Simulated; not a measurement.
A plane-wave DFT run (scalar-relativistic PAW potentials unless the input names others): input and command.

```yaml
crystal:
  lattice:
    - [-2.5488057606, -2.5488057606, 0.0]
    - [2.5488057606, -2.5488057606, 0.0]
    - [-0.4246310397, 0.0, 10.1952230425]
  atoms:
    - { symbol: Hf, position: [0.48438125, 0.51561875, 0.1875], spin: 2.0 }
    - { symbol: Hf, position: [-0.03644375, 0.03644375, 0.4375] }
    - { symbol: Hf, position: [0.44273125, 0.55726875, 0.6875] }
    - { symbol: Hf, position: [-0.07809375, 0.07809375, 0.9375] }
    - { symbol: O, position: [0.49479375, 0.00520625, 0.0625] }
    - { symbol: O, position: [-0.02603125, 0.52603125, 0.3125] }
    - { symbol: O, position: [0.45314375, 0.04685625, 0.5625] }
    - { symbol: O, position: [-0.06768125, 0.56768125, 0.8125] }
    - { symbol: O, position: [0.47396875, 0.02603125, 0.3125] }
    - { symbol: O, position: [-0.04685625, 0.54685625, 0.5625] }
    - { symbol: O, position: [0.43231875, 0.06768125, 0.8125] }
    - { symbol: O, position: [-0.00520625, 0.50520625, 0.0625] }
basis:
  ecutwfc: 420
kpoints:
  mp_grid: { grid: [6, 6, 3] }
hamiltonian:
  xc: pbe
scf:
  occupations: { method: gaussian, width: 0.05 }
  max_iter: 100
output:
  forces: true
  eigenvalues: true
  stress: true
```

```bash
dft run input.yaml --threads 2 --pin off --max-ram 5120MiB --backend cpu --events-out ev --progress --plain --runs-dir out
```

What is wrong with this input?

The program refuses it, because of a moment without spin polarisation (crystal.atoms[0].spin: not typed → 2.0). Without that key it is accepted.

Abridged log:
```
Error: inconsistent input (magnetization.spin_polarized): false but per-atom `spin:`, `per_species`, `initial_magnetization`, `magnetic_field`, or `spin_locking` is set
```